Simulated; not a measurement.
Starting structure of a cell relaxation (symmetry kept):

```cif
data_structure
_symmetry_space_group_name_H-M 'Pm-3m'
_symmetry_Int_Tables_number 221
_cell_length_a 2.8130
_cell_length_b 2.8130
_cell_length_c 2.8130
_cell_angle_alpha 90.000
_cell_angle_beta 90.000
_cell_angle_gamma 90.000
_cell_volume 22.26
loop_
_atom_site_label
_atom_site_type_symbol
_atom_site_symmetry_multiplicity
_atom_site_Wyckoff_symbol
_atom_site_fract_x
_atom_site_fract_y
_atom_site_fract_z
_atom_site_occupancy
Be1 Be 1 a 0.00000 0.00000 0.00000 1
Pd1 Pd 1 b 0.50000 0.50000 0.50000 1
```

The calculation used an electronic-structure code, DFT PBE, scalar-relativistic, plane waves, PAW.

Settings: cutoff 420 eV, Γ-centred mesh 14×14×14 on the computed 2-atom cell, Gaussian smearing of 0.10 eV; no spin polarisation.

Task: What does it relax to?

Result: The volume rises by 0.19 Å³/atom to 11.32 Å³/atom, and the energy falls by 1.7 meV/atom. Final structure:
```cif
data_structure
_symmetry_space_group_name_H-M 'Pm-3m'
_symmetry_Int_Tables_number 221
_cell_length_a 2.8288
_cell_length_b 2.8288
_cell_length_c 2.8288
_cell_angle_alpha 90.000
_cell_angle_beta 90.000
_cell_angle_gamma 90.000
_cell_volume 22.64
loop_
_atom_site_label
_atom_site_type_symbol
_atom_site_symmetry_multiplicity
_atom_site_Wyckoff_symbol
_atom_site_fract_x
_atom_site_fract_y
_atom_site_fract_z
_atom_site_occupancy
Be1 Be 1 a 0.00000 0.00000 0.00000 1
Pd1 Pd 1 b 0.50000 0.50000 0.50000 1
```

Course of the relaxation (steps run on the plane waves of an earlier cell, and the basis is chosen afresh near the end, so energy and pressure can step there; trial steps that raised the energy were taken back; energies are free energies):

```
step E − E_final (meV/atom) P (GPa) V (Å³/atom)
   1                     1.7     3.01        11.13
   2                     0.1    -0.44        11.35
   3                     0.1    -0.01        11.32
   4                     0.0    -0.02        11.32
```

Run time: a run of the PBE cell relaxation behind this (2 atoms in its input) took 9.3 s (wall time) on one thread of Arm Neoverse V1. The command was `dft run input.yaml --threads 1 --pin off --max-ram 2560MiB --backend cpu --events-out ev --progress --plain --runs-dir out`. The host was shared, so the time is rough. The program was a development build.
